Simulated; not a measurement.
Runs of the program on Ga2O3. The typed cell holds 10 atoms: a = 5.194 Å, b = 5.408 Å, c = 5.506 Å, α = 56.08°, β = 53.68°, γ = 54.68°.

```tsv
task	level	cell	k mesh	cutoff (eV)	gap on the mesh (eV)	pressure (GPa)	relaxed volume (Å³/atom)	largest force (eV/Å)
single point	PBE	as given	12 × 11 × 11	420	2.66	(b)	-	0.98
relaxation of cell and atoms	RPBE	relaxed	7 × 7 × 6	420	(c)	0.0	10.32	-
single point	PBE	as given	7 × 7 × 6	500	2.67	12.1	-	0.98
relaxation of cell and atoms	PBE	relaxed	7 × 7 × 6	420	2.40	0.0	(a)	-
```

Alike in all rows: potentials or basis built-in PAW; no spin polarisation; smearing fermi-dirac 0.05 eV.

Question: Estimate the missing entries.

Answer: (a) 10.06; (b) 12.2; (c) 2.23.

Caveats: odd divisions of the mesh miss points on the zone boundary, where band edges often lie, so the gap on the mesh can be too wide; the plane-wave basis is chosen anew once the cell has moved, so the energies of steps on either side of that aren't comparable (some runs); the PAW data sets come from PBE, with cores solved anew for the run's functional, which leaves a small shift of forces and pressure (some runs).

A k mesh can miss the band edges, and the runs leave out spin-orbit coupling on Ga.

Wall times with 10 atoms in the input: PBE single point (2 runs), 18 to 97 s each; PBE cell relaxation, 4 min; RPBE cell relaxation, 4.3 min. They ran on 4 threads of Arm Neoverse V2. This isn't a like-for-like benchmark. The hosts were shared with other jobs. The program was a development build.
